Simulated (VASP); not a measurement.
Crystal: ZrPbO3.

```xyz
5
Lattice="4.2089 0.0000 0.0000 0.0000 4.2089 0.0000 0.0000 0.0000 4.2089" Properties=species:S:1:pos:R:3 pbc="T T T"
Pb    2.1045    2.1045    2.1045
Zr    0.0000    0.0000    0.0000
O     0.0000    2.1045    0.0000
O     0.0000    0.0000    2.1045
O     2.1045    0.0000    0.0000
```

The cell is a database's computed one.

Base run:

```yaml
Program: VASP 6.6.1
Functional: TB-mBJ
Potentials_or_basis: VASP PAW PBE potentials, release 64 (Pb_d, Zr_sv, O)
Cutoff: 520 eV
k_mesh: 6 × 6 × 6
Occupations: gaussian, width 0.02 eV
Spin: no spin polarisation
```

Its results: band gap on the k mesh 3.52 eV, direct.

Task: The run is repeated on the same cell with these changes: functional from TB-mBJ to r2SCAN. What comes out?

Result: Band gap on the k mesh 2.73 eV, indirect (least direct gap 2.86 eV).

Caveats: spin-orbit coupling is left out, which as a rule narrows the gap of such compounds by several tenths of an eV.

Wall time of the runs with 5 atoms in the input: TB-mBJ band structure, 5.8 min; r2SCAN band structure, 7.4 min. They ran on 2 MPI ranks of AMD EPYC 7R43 (Zen 3). Launch command: `mpirun -np 2 vasp_std > vasp.out`. Each time covers all that its run computed. The hosts were shared, so the times are rough.
